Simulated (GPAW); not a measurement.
Runs of GPAW 26.7.0 on Pd. Symmetry: Fm-3m, No. 225, cubic system. The conventional cell has a = 3.893 Å, b = 3.893 Å, c = 3.893 Å, α = 90.00°, β = 90.00°, γ = 90.00°. Around Pd (site symmetry m-3m) lie 12 Pd at 2.75 Å. 

```tsv
task	level	potentials or basis	cell	smearing	eigensolver	optimizer	fmax	max steps	convergence	gap on the mesh (eV)	pressure (GPa)	relaxed volume (Å³/atom)
relaxation of cell and atoms	BLYP+D3(BJ)	PAW data sets generated in the run's folder for this functional, pw	relaxed	fermi-dirac 0.05 eV	davidson	FIRE	0.01 eV/Å	60	density=1e-05 forces=0.0001	none	-0.1	14.79
relaxation of cell and atoms	RPBE+D4	the program's PAW data sets (release 1.2.1) made for this functional, pw	relaxed	fermi-dirac 0.05 eV	-	LBFGS	0.05 eV/Å	60	density=1e-05 forces=0.0001	none	0.5	-
relaxation of cell and atoms	revPBE+D4	the program's PAW data sets (release 1.2.1) made for this functional, pw	relaxed	fermi-dirac 0.05 eV	-	LBFGS	0.02 eV/Å	100	density=1e-05 forces=0.0001	none	0.0	14.89
relaxation of cell and atoms	revPBE+D3(BJ)	the program's PAW data sets (release 1.2.1) made for this functional, pw	relaxed to 10 GPa	fermi-dirac 0.05 eV	-	BFGS	0.01 eV/Å	60	density=1e-05 forces=0.0001	none	10.0	-
single point	RPBE	the program's PAW data sets (release 1.2.1) made for this functional, pw	as given	gaussian 0.1 eV	-	-	-	-	-	none	11.8	-
Fermi surface	M06-L	GPAW PAW data sets (gpaw-data 1.2.1), pw	as given	fermi-dirac 0.05 eV	-	-	-	-	-	none	0.4	-
single point	LDA	the program's PAW data sets (release 1.2.1) made for this functional, pw	as given	gaussian 0.1 eV	-	-	-	-	-	none	(a)	-
relaxation of cell and atoms	BLYP+D4	PAW data sets generated in the run's folder for this functional, pw	relaxed	fermi-dirac 0.05 eV	davidson	BFGS	0.02 eV/Å	60	density=1e-05 forces=0.0001	none	0.1	(b)
```

Alike in all rows: no spin polarisation; k mesh 12 × 12 × 12; cutoff (eV) 600.

Fill in the values left out.

(a) -8.6; (b) 15.36.

Caveats: the real-space grid changes only in steps as the cell moves (some runs); pairwise dispersion overbinds metals, which lowers pressure and volume (some runs); the PAW data sets were made with another functional, which shifts forces and pressure a little (some runs).

A k mesh can miss the band edges, and the runs leave out spin-orbit coupling on Pd.

A gap of «none» marks a metal or a gap under the smearing width.

Runs at the PBE level aren't shown here.

Time and hardware: 8 timed runs behind this took 9.8 s to 2.7 min of wall time each (median 32 s), on one thread of Arm Neoverse V1. For example: LDA single point, 9.8 s; RPBE single point, 11 s; RPBE+D4 cell relaxation, 23 s; revPBE+D4 cell relaxation, 32 s; revPBE+D3(BJ) cell relaxation, 37 s; BLYP+D3(BJ) cell relaxation, 37 s. The times give a sense of scale, and aren't a controlled comparison. The hosts were shared with other jobs.
